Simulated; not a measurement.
Runs of the program on EuFe2As2. It takes space group Fmmm (No. 69, orthorhombic). The conventional cell has a = 5.498 Å, b = 5.555 Å, c = 12.059 Å, α = 90.00°, β = 90.00°, γ = 90.00°. Eu (site symmetry mmm) is surrounded by 8 As at 3.21 to 3.23 Å and 8 Fe at 3.59 Å. As (site symmetry mm2) is surrounded by 4 Fe at 2.38 Å. Around Fe (site symmetry 222) lie 4 As at 2.38 Å.

```csv
spin,gap on the mesh (eV),pressure (GPa),moment (μB),largest force (eV/Å)
"collinear, antiferromagnetic start",none,-2.8,7.02,0.59
"collinear, ferromagnetic start",none,(a),(b),0.75
"collinear, random start",none,-2.8,7.02,0.59
"collinear, ferrimagnetic start",none,-2.8,7.02,0.59
off,none,-9.6,-,0.90
```

Alike in all rows: task single point; level PBE; potentials or basis built-in PAW; cell as given; k mesh 7 × 7 × 7; cutoff (eV) 420; smearing fermi-dirac 0.05 eV.

Q: Estimate the missing entries.

A: (a) -5.9; (b) 8.41.

Caveats: without U or exact exchange the f levels are misplaced, which can close gaps and shift moments and volumes; spin-orbit coupling is left out, which moves the levels of the heavy elements (some runs); the starting moments weren't kept (some runs).

A k mesh can miss the band edges, and the runs leave out spin-orbit coupling on As, Eu.

A gap of «none» marks a metal or a gap under the smearing width.

Timing: 5 timed runs behind this (PBE single point; inputs of 5 atoms) needed 1.8 to 4 min of wall time each (median 3.4 min), on 2 threads of Arm Neoverse V1. Launch command: `dft run input.yaml --threads 2 --pin off --max-ram 5632MiB --backend cpu --events-out ev --progress --plain --runs-dir out`. The hosts were shared, and the program was a development build.
